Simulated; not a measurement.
**GaAs: stress in a strained cell**

GaAs is deformed so: equal xy, yz and zx engineering shear strains of +1 %. What stress and forces result, by LAPW, PAW and all-electron datasets made for the crystal?

Computed with an electronic-structure code (DFT LDA, scalar-relativistic, unless a step's input says otherwise).

## Step 1: The system as given

It takes space group F-43m (No. 216, cubic). Conventional cell: a = 5.654 Å, b = 5.654 Å, c = 5.654 Å, α = 90.00°, β = 90.00°, γ = 90.00°. Ga (site symmetry -43m) has 4 As at 2.45 Å as nearest neighbours. As (site symmetry -43m) has 4 Ga at 2.45 Å as nearest neighbours.

Coordinates:

```
CELL_PARAMETERS angstrom
0.00000 2.82685 2.82685
2.82685 0.00000 2.82685
2.82685 2.82685 0.00000
ATOMIC_POSITIONS crystal
Ga 0.00000 0.00000 0.00000
As 0.75000 0.75000 0.75000
```

Atoms are numbered in the order of the input: Ga1, As2.

## Step 2: After the deformation

Space group F-43m before, R3m after.

## Step 3: All-electron LAPW

input.yaml reads:

```yaml
crystal:
  lattice:
    - [0.0282685, 2.84098425, 2.84098425]
    - [2.84098425, 0.0282685, 2.84098425]
    - [2.84098425, 2.84098425, 0.0282685]
  atoms:
    - { symbol: Ga, position: [0.0, 0.0, 0.0] }
    - { symbol: As, position: [0.75, 0.75, 0.75] }
kpoints:
  mp_grid: { grid: [11, 11, 11] }
  band_path:
    path:
      - [0.0, 0.0, 0.0]
      - [-0.5, -0.5, -0.5]
      - [-0.5, -0.247543133, -0.752456867]
      - [-0.247543133, 0.247543133, -0.5]
      - [0.0, 0.0, -0.5]
      - [0.0, 0.0, 0.0]
      - [0.0, 0.3737715665, -0.3737715665]
      - [-0.3737715665, 0.0, -0.6262284335]
      - [-0.5, 0.0, -0.5]
    npoints: 5
scf:
  occupations: { method: fermi_dirac, width: 0.05 }
hamiltonian:
  xc: lda
  pseudopotentials: { kind: all_electron, lapw: { basis_error: 0.0005 } }
output:
  forces: true
  stress: true
  eigenvalues: true
```

On the command line:

```console
dft run input.yaml --threads 1 --pin off --max-ram 3072MiB --backend cpu --events-out ev --progress --plain --runs-dir out
```

The program printed, shortened:

```text
LAPW: plane waves up to 9.513 Å⁻¹, error target 5.0e-4 eV per atom; small_component_spin mean_spin; Ga in spheres of 1.229 Å, 21 of its electrons in bands, Dirac shells []; As in spheres of 1.211 Å, 23 of its electrons in bands, Dirac shells []
[...]
Pseudopotentials: kind: all_electron
Pseudopotential: Ga, LAPW, valence charge 21, Koelling and Harmon's equation, gaussian nucleus
Pseudopotential: As, LAPW, valence charge 23, Koelling and Harmon's equation, gaussian nucleus
Functional definition: SPW92
[...]
Crystal: 2 atoms, lattice volume = 45.176 Å³
Basis set: ecut = 344.81360463684916 eV, 645 PW (Γ), exchange–correlation at level 2
Bands: 27, of which v1, the nominal top of the filled ones, is band 22 counted from 1 (21 counted from 0)
Symmetry: 6 space group operations
Space group: R3m (ITA 160), of the structure as read, at distance tolerance 3.6e-5 Å
k-points: 146 of 1331 (time reversal used)
[...]
SCF iter   1: F=—  HF=-114266.346856 eV  |F-HF|=—  |Δ(HF+E_count)|=         —  Δρ=3.02e-2  dr2=5.48e-1  ethr=1.24e-3  ⟨swp⟩=2.0  Hψ=24228  notcnv=0
[...]
the basis was enlarged: its passes take 113.8 KiB over the memory plan, 1 of 1 planned eigensolver slots
[...]
SCF iter   7: F=-114266.133110 eV  HF=-114266.133110 eV  |F-HF|=1.64e-9  |Δ(HF+E_count)|=   6.10e-7  Δρ=7.49e-6  dr2=1.82e-8  ethr=1.80e-9  ⟨swp⟩=2.2  Hψ=10983  notcnv=0
[...]
NSCF: frozen V_eff on 41 k-points
SCF converged after 7 iterations
Free energy (F): -114266.133110 eV
[...]
E sigma→0 (E₀):  -114266.133069 eV
Entropy (-TS):   -0.000081 eV (-0.041 meV/atom)
Fermi energy:    9.232781 eV
[...]
--- Forces (eV/Å), atoms counted from 1 ---
  atom   1  Ga    -0.06140435    -0.06140435    -0.06140435
  atom   2  As     0.06140498     0.06140498     0.06140498
[...]
--- Stress (GPa, compression-positive) ---
       -1.815314      -0.714388      -0.714388
       -0.714388      -1.815314      -0.714388
       -0.714388      -0.714388      -1.815314
  P = ⅓ Tr σ = -1.8153 GPa (-18.153 kbar)
--- Band table (eV; the first three rows and the last of 146) ---
[...]
```

Run time: 47 s. Hardware: 1 thread of Intel Xeon 6975P-C (Granite Rapids), shared host; peak memory 0.68 GiB.

This run gives: pressure -1.82 GPa; gap 0.27 eV, direct at Γ; largest force 0.106 eV/Å.

## Step 4: PAW on the default files

input.yaml reads:

```yaml
crystal:
  lattice:
    - [0.0282685, 2.84098425, 2.84098425]
    - [2.84098425, 0.0282685, 2.84098425]
    - [2.84098425, 2.84098425, 0.0282685]
  atoms:
    - { symbol: Ga, position: [0.0, 0.0, 0.0] }
    - { symbol: As, position: [0.75, 0.75, 0.75] }
kpoints:
  mp_grid: { grid: [11, 11, 11] }
scf:
  occupations: { method: fermi_dirac, width: 0.05 }
hamiltonian:
  xc: lda
  pseudopotentials: { kind: paw }
output:
  forces: true
  stress: true
  eigenvalues: true
  efg: { contact_densities: true }
```

On the command line:

```console
dft run input.yaml --threads 1 --pin off --max-ram 3072MiB --backend cpu --events-out ev --progress --plain --runs-dir out
```

The program printed, shortened:

```text
[...]
Pseudopotentials: kind: paw
Pseudopotential: Ga, paw, valence charge 13, recommended cutoff 420 eV (normal)
Pseudopotential: As, paw, valence charge 15, recommended cutoff 420 eV (normal)
[... 1 set-up line as earlier in the session ...]
[...]
Crystal: 2 atoms, lattice volume = 45.176 Å³
Basis set: ecut = 420 eV, 893 PW (Γ)
Bands: 18, of which v1, the nominal top of the filled ones, is band 14 counted from 1 (13 counted from 0)
[... 2 set-up lines as earlier in the session ...]
k-points: 146 of 1331 (time reversal used)
[...]
SCF iter   1: F=—  HF=-8481.290277 eV  |F-HF|=—  |Δ(HF+E_count)|=         —  Δρ=5.21e-3  dr2=8.28e-3  ethr=1.77e-3  ⟨swp⟩=5.9  Hψ=12641  notcnv=0
[...]
  atom   1  Ga    -0.06131462    -0.06131462    -0.06131462
  atom   2  As     0.06131361     0.06131361     0.06131361
[...]
--- Stress (GPa, compression-positive) ---
       -1.843806      -0.714982      -0.714982
       -0.714982      -1.843806      -0.714982
       -0.714982      -0.714982      -1.843806
  P = ⅓ Tr σ = -1.8438 GPa (-18.438 kbar)
--- PAW observables at the nuclei: V_zz in 10²¹ V/m², potentials from the cell's mean, atoms counted from 1 ---
  atom   1  Ga V_zz =    +0.861203   η = 0.0000   by run symmetry: allowed
            electrostatic potential = -4130.671876 V   contact ρ = 186470.656580 e/Å³
  atom   2  As V_zz =    +0.842575   η = 0.0000   by run symmetry: allowed
            electrostatic potential = -4514.383974 V   contact ρ = 234348.909610 e/Å³
--- Band table (eV; the first three rows and the last of 146) ---
  k-point 0: bands = ["-27.4250", "-27.4247", "-27.4247", "-27.4147", "-27.4147", "-7.0286", "-7.0286", "-7.0261", "-6.9495", "-6.9495", "-4.9137", "7.8334", "7.8855", "7.8855", "8.1550", "11.4278", "11.6283", "11.6283"]
[...]
```

Run time: 5.6 s. Hardware: 1 thread of Intel Xeon 6975P-C (Granite Rapids), shared host; peak memory 0.51 GiB.

In short: pressure -1.84 GPa; gap on the k mesh 0.27 eV (an odd mesh misses the zone boundary); largest force 0.106 eV/Å; Vzz Ga1 0.86 (η = 0.00), As2 0.84 (η = 0.00) (10²¹ V/m²).

## Step 5: All-electron PAW on datasets made for the crystal

Changes to input.yaml since step 4:

```diff
@@ -14,3 +14,3 @@
   xc: lda
-  pseudopotentials: { kind: paw }
+  pseudopotentials: { kind: all_electron, datasets: crystal }
 output:
```

On the command line:

```console
dft run input.yaml --threads 1 --pin off --max-ram 3072MiB --backend cpu --events-out ev --progress --plain --runs-dir out
```

The program printed, shortened:

```text
[...]
[... 1 set-up line as earlier in the session ...]
Pseudopotential: Ga, paw, valence charge 13, recommended cutoff 220 eV (normal), Koelling and Harmon's equation, gaussian nucleus
Pseudopotential: As, paw, valence charge 15, recommended cutoff 220 eV (normal), Koelling and Harmon's equation, gaussian nucleus
[... 1 set-up line as earlier in the session ...]
[...]
Crystal: 2 atoms, lattice volume = 45.176 Å³
Basis set: ecut = 220 eV, 331 PW (Γ)
Bands: 13, of which v1, the nominal top of the filled ones, is band 9 counted from 1 (8 counted from 0)
[... 2 set-up lines as earlier in the session ...]
k-points: 146 of 1331 (time reversal used)
[...]
SCF iter   1: F=—  HF=-114266.346253 eV  |F-HF|=—  |Δ(HF+E_count)|=         —  Δρ=3.42e-2  dr2=6.34e-1  ethr=3.35e-3  ⟨swp⟩=3.5  Hψ=10938  notcnv=0
[...]
  atom   1  Ga    -0.06145932    -0.06145932    -0.06145932
  atom   2  As     0.06145696     0.06145696     0.06145696
[...]
--- Stress (GPa, compression-positive) ---
       -1.813293      -0.714637      -0.714637
       -0.714637      -1.813293      -0.714637
       -0.714637      -0.714637      -1.813293
  P = ⅓ Tr σ = -1.8133 GPa (-18.133 kbar)
  It holds what live shells' own plane waves past their cutoff add
--- PAW observables at the nuclei: V_zz in 10²¹ V/m², potentials from the cell's mean, atoms counted from 1 ---
  atom   1  Ga V_zz =    +0.853025   η = 0.0000   by run symmetry: allowed
            electrostatic potential = -4127.230898 V   contact ρ = 186537.206377 e/Å³
  atom   2  As V_zz =    +0.846117   η = 0.0000   by run symmetry: allowed
            electrostatic potential = -4510.859812 V   contact ρ = 234416.090929 e/Å³
--- Band table (eV; the first three rows and the last of 146) ---
  k-point 0: bands = ["-5.8346", "-5.8346", "-5.8319", "-5.7553", "-5.7553", "-3.7381", "9.0109", "9.0630", "9.0630", "9.3304", "12.6055"]
[...]
```

Wall time 13 s (1 thread of Intel Xeon 6975P-C (Granite Rapids), shared host); peak memory 0.69 GiB.

In short: pressure -1.81 GPa; gap on the k mesh 0.27 eV (an odd mesh misses the zone boundary); largest force 0.106 eV/Å; Vzz Ga1 0.85 (η = 0.00), As2 0.85 (η = 0.00) (10²¹ V/m²).

## Step 6: Stress and forces compared

Stress (GPa, compression positive):

```csv
method,xx,yy,zz,yz,xz,xy
LAPW,-1.82,-1.82,-1.82,-0.71,-0.71,-0.71
PAW,-1.84,-1.84,-1.84,-0.71,-0.71,-0.71
crystal datasets,-1.81,-1.81,-1.81,-0.71,-0.71,-0.71
```

Forces (eV/Å):

```csv
atom,LAPW x,LAPW y,LAPW z,PAW x,PAW y,PAW z,crystal datasets x,crystal datasets y,crystal datasets z
Ga1,-0.061,-0.061,-0.061,-0.061,-0.061,-0.061,-0.061,-0.061,-0.061
As2,0.061,0.061,0.061,0.061,0.061,0.061,0.061,0.061,0.061
```

| method | pressure (GPa) | gap on the k mesh (eV) | largest force (eV/Å) | Vzz Ga1 (10²¹ V/m²) | Vzz As2 (10²¹ V/m²) | SCF cycles, all passes |
| --- | --- | --- | --- | --- | --- | --- |
| LAPW | -1.82 | 0.27 | 0.106 | – | – | 7 |
| PAW | -1.84 | 0.27 | 0.106 | 0.86 | 0.84 | 6 |
| crystal datasets | -1.81 | 0.27 | 0.106 | 0.85 | 0.85 | 8 |

## Step 7: Summary of results

| quantity | value |
| --- | --- |
| pressure | LAPW -1.82, PAW -1.84, crystal datasets -1.81 GPa |
| largest shear or deviatoric stress (LAPW) | 0.71 GPa |

In words: The largest part of the stress beyond the pressure is 0.71 GPa in size; the atoms are carried along and not relaxed. No run of the undeformed cell stands beside it, so the pressure holds what the given cell had before the change. PAW: stress within 0.03 GPa of LAPW, forces within 1 meV/Å. Crystal datasets: stress within 0.01 GPa of LAPW, forces within 1 meV/Å.
